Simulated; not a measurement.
# TiNi: the effect of fixed moment

TiNi:

```
Ni Ti
1.0
     2.98807    0.00000    0.00000
     0.00000    2.98807    0.00000
     0.00000    0.00000    2.98807
Ni Ti
1 1
Direct
  0.00000 0.00000 0.00000
  0.50000 0.50000 0.50000
```

The cell comes from a database or a generator and needn't be the stable form of this composition.

Alike in all runs:

| Quantity | Value |
| --- | --- |
| Program | unnamed code |
| Task | single point |
| Functional | PBEsol |
| Potentials or basis | built-in PAW |
| Cutoff | 420 eV (not typed: the program's choice for these potentials) |
| k mesh | 8 × 8 × 8 |
| Occupations | fermi-dirac, width 0.05 eV |

| fixed moment | spin | starting moments | energy over the lowest run (meV/atom) | pressure (GPa) |
| --- | --- | --- | --- | --- |
| 0 | collinear spin, program default start | - | 0.0 | -2.8 |
| 0.5 | collinear spin, ferromagnetic start | [0.25, 0.25] μB | 12.4 | -2.7 |
| 1 | collinear spin, ferromagnetic start | [0.5, 0.5] μB | 36.0 | -2.1 |
| 1.5 | collinear spin, ferromagnetic start | [0.75, 0.75] μB | 84.0 | -0.9 |
| 2 | collinear spin, ferromagnetic start | [1.0, 1.0] μB | ? | ? |
| 2.5 | collinear spin, ferromagnetic start | [1.25, 1.25] μB | 348.5 | 3.5 |
| 3 | collinear spin, ferromagnetic start | [1.5, 1.5] μB | 611.0 | 7.5 |
| 4 | collinear spin, ferromagnetic start | [2.0, 2.0] μB | 1359.2 | 17.7 |

Question: What does the run with fixed moment 2 give?

Answer: Energy over the lowest run 171.4 meV/atom; pressure 0.7 GPa.

Worked out: A parabola through the other rows of the energy over the lowest run, of slope 323 meV/atom per unit of fixed moment there, gives 195.4 meV/atom, against the run's 171.4. A parabola through the other rows of the pressure, of slope 5.01 GPa per unit of fixed moment there, gives 1.0 GPa, against the run's 0.7.

Caveats: the total moment is fixed, so each spin has its own Fermi level; the PAW data sets come from PBE, with cores solved anew for the run's functional, which leaves a small shift of forces and pressure; the thresholds are loose for stress.

Timing: 8 timed runs behind this (PBEsol single point; inputs of 2 atoms) took 0.79 to 1.6 s of wall time each (median 1.3 s), on 2 threads of Intel Xeon Platinum 8488C (Sapphire Rapids). Launch command: `dft run input.yaml --threads 2 --pin off --max-ram 5632MiB --backend cpu --events-out ev --progress --plain --runs-dir out`. The hosts were shared, so the times are rough. The program was a development build.
